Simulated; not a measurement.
CaC2 (C2/m) from a database structure, relaxed with r2SCAN: it is monoclinic, C2/m (No. 12); a = 7.167 Å, b = 3.825 Å, c = 7.397 Å, β = 107.0° in the conventional setting, 16.16 Å³ an atom. Ca is surrounded by 9 C at 2.56–2.92 Å; C is surrounded by 1 C at 1.25 Å and 4 Ca at 2.60–2.78 Å; C is surrounded by 1 C at 1.25 Å and 5 Ca at 2.56–2.92 Å. The primitive cell holds 6 atoms in 96.94 Å³. Calculated for a static, non-magnetic cell.

Computed values: HSE06 (4×4×2) gives a least gap of 3.59 eV and a least direct gap of 4.14 eV. PBEsol's static dielectric constant, on its own cell and averaged over directions, is 9.2.

Question: What is the density?

Answer: The cell holds 2 Ca, 4 C: M = 2×40.078 + 4×12.011 = 128.20 u in V = 96.94 Å³. ρ = 1.66054 × M/V = 1.66054 × 128.20/96.94 = 2.196 g/cm³, for the static r2SCAN lattice.

Question: At what wavelength does absorption set in by HSE06, excitons left aside?

Answer: λ = 1239.84 eV nm/E: 345 nm for the least gap, where it needs phonons and is weak, and 299 nm for direct transitions. That lies in the ultraviolet, so by this gap the crystal is transparent to visible light.

Question: As a gate dielectric 5 nm thick, what equivalent oxide thickness and capacitance would it have, with 3.9 for amorphous SiO₂?

Answer: EOT = t × 3.9/κ = 5 × 3.9/9.2 = 2.12 nm; C/A = ε₀κ/t = 8.854 × 9.2/5 = 16.3 fF/µm². This takes the ideal crystal's mean κ, without interface layers; the tensor is anisotropic (8.4, 9.1, 10.1), so an oriented film differs.

The meshes of the hybrids are coarse, so their gaps aren't converged to the digits shown.

Timing: 7 timed runs behind this took 4.8 to 99 s of wall time each (median 31 s), on 4 threads of Intel Xeon Platinum 8259CL (Skylake/Cascade Lake). For example: PBE band structure (6 atoms), 6.8 s; PBE relaxation (6 atoms), 19 s; PBEsol relaxation (6 atoms), 31 s; r2SCAN relaxation (6 atoms), 41 s; HSE06 single point (6 atoms), 66 s; PBEsol phonon run, 99 s. This isn't a like-for-like benchmark. The hosts were shared with other jobs. The program was a development build.
